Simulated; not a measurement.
**Cd5B3ClO9: gradients before and after relaxing the atoms**

Start: a structure deposited in the COD, taken as it stands.

```
Cd B Cl O
1.0
     4.08600   -8.03050    0.00000
     4.08600    8.03050    0.00000
    -0.56107    0.00000    3.42849
Cd B Cl O
5 3 1 9
Cartesian
  6.7200 -2.0577 1.9515
  6.7200 2.0577 1.9515
  3.4659 2.8205 3.1252
  3.4659 -2.8205 3.1252
  2.1884 0.0000 1.0761
  4.5383 0.0000 3.3531
  5.2751 -4.8376 1.1581
  5.2751 4.8376 1.1581
  0.0211 0.0000 2.4281
  5.7161 -1.2142 0.0710
  5.7161 1.2142 0.0710
  3.1942 0.0000 3.0027
  2.3299 2.3706 1.1979
  2.3299 -2.3706 1.1979
  4.1486 5.1459 0.4313
  4.1486 -5.1459 0.4313
  5.2603 -3.6667 1.8678
  5.2603 3.6667 1.8678
```

Sites (sets of like atoms) are named by element and the number of their first atom in this list.

All values are calculated (DFT, PBE, plane waves and PAW, scalar-relativistic, 420 eV cutoff, Γ-centred 4×4×7 k-points, Fermi–Dirac smearing 0.02 eV), not measured.

The largest force at the start is 0.57 eV/Å. Relaxing the ions at fixed cell moves them by 0.040 Å at most (atom 17, O) and 0.019 Å rms.

| site | atom | moved (Å) | first shell before | first shell after | V_zz before (10²¹ V/m²) | η before |
| --- | --- | --- | --- | --- | --- | --- |
| Cd1 | 1 | 0.013 | 5 O at 2.17–2.36 Å, 1 Cl at 2.58 Å | 5 O at 2.19–2.37 Å, 1 Cl at 2.56 Å | 4.35 | 0.43 |
| Cd3 | 3 | 0.006 | 5 O at 2.28–2.44 Å; also 1 O at 2.64 Å | 5 O at 2.30–2.43 Å; also 1 O at 2.67 Å | 4.28 | 0.44 |
| Cd5 | 5 | 0.020 | 4 O at 2.17–2.38 Å, 2 Cl at 2.55–2.63 Å | 4 O at 2.17–2.36 Å, 2 Cl at 2.57–2.61 Å | -4.89 | 0.09 |
| B6 | 6 | 0.017 | 3 O at 1.37–1.39 Å | 3 O at 1.38 Å | 2.64 | 0.13 |
| B7 | 7 | 0.017 | 3 O at 1.37–1.41 Å | 3 O at 1.38–1.40 Å | 2.62 | 0.11 |
| Cl | 9 | 0.022 | 4 Cd at 2.55–2.63 Å | 4 Cd at 2.56–2.61 Å | 4.80 | 0.55 |
| O10 | 10 | 0.014 | 1 B at 1.37 Å, 3 Cd at 2.29–2.36 Å | 1 B at 1.38 Å, 3 Cd at 2.29–2.37 Å | -5.00 | 0.67 |
| O13 | 13 | 0.018 | 1 B at 1.41 Å, 3 Cd at 2.28–2.38 Å | 1 B at 1.40 Å, 3 Cd at 2.30–2.36 Å | 4.55 | 0.96 |
| O15 | 15 | 0.012 | 1 B at 1.38 Å, 3 Cd at 2.29–2.44 Å | 1 B at 1.38 Å, 3 Cd at 2.29–2.43 Å | -7.40 | 0.38 |
| O17 | 17 | 0.040 | 1 B at 1.37 Å, 2 Cd at 2.17–2.35 Å; also 1 Cd at 2.64 Å | 1 B at 1.38 Å, 2 Cd at 2.19–2.34 Å; also 1 Cd at 2.67 Å | -5.25 | 0.83 |

Problem. What are V_zz and η after the relaxation?

Solution. 

```tsv
site	atom	V_zz after	η after	change of V_zz
Cd1	1	4.09	0.38	-0.26
Cd3	3	3.43	0.95	-0.85
Cd5	5	-4.36	0.09	+0.53
B6	6	2.63	0.09	-0.01
B7	7	2.62	0.05	0.00
Cl	9	4.68	0.60	-0.12
O10	10	-4.92	0.77	+0.08
O13	13	-4.40	0.99	–
O15	15	-7.32	0.39	+0.08
O17	17	-5.36	0.85	-0.11
```

The largest change of V_zz along a kept axis is on Cd3, from 4.28 to 3.43. In per cent, |V_zz| changes by -20 to -6 on Cd, 0 on B, -2 on Cl, -2 to +2 on O (all sites that start above 0.5, bar those whose gradient vanishes or changes sign or whose main axis turns by over 40°). Where |V_zz| stays above 0.1 and the axes keep their order, η moves most on Cd3, from 0.44 to 0.95. On Cd5 V_xx and V_yy change places (or their axes turn by over 50°), so the two values of η hide a larger change. On O13 the largest principal value lies along another axis in the second run, so the two V_zz can't be compared directly. The table leaves out 1 of the 11 sites, with |V_zz| up to 8.31; their tensors move by 0.13 at most along any direction. The statements above cover all sites.

Without spin–orbit coupling (the program notes it for Cd) the gradients can shift by some per cent, and by up to a factor of two, as the program warns.
Before: At this cell the PBE pressure is 6 GPa, so with PBE the cell would grow if it were relaxed.
After: At this cell the PBE pressure is 5 GPa, so with PBE the cell would grow if it were relaxed.

Run times: of two timed runs behind this (inputs of 18 atoms), the shorter needed 2 min of wall time and the longer 8 min, on one thread of Intel Xeon Platinum 8375C (Ice Lake). Launch command: `dft run input.yaml --threads 1 --pin off --max-ram 3072MiB --backend cpu --events-out ev --progress --plain --runs-dir out`. The hosts were shared with other jobs. The program was a development build.
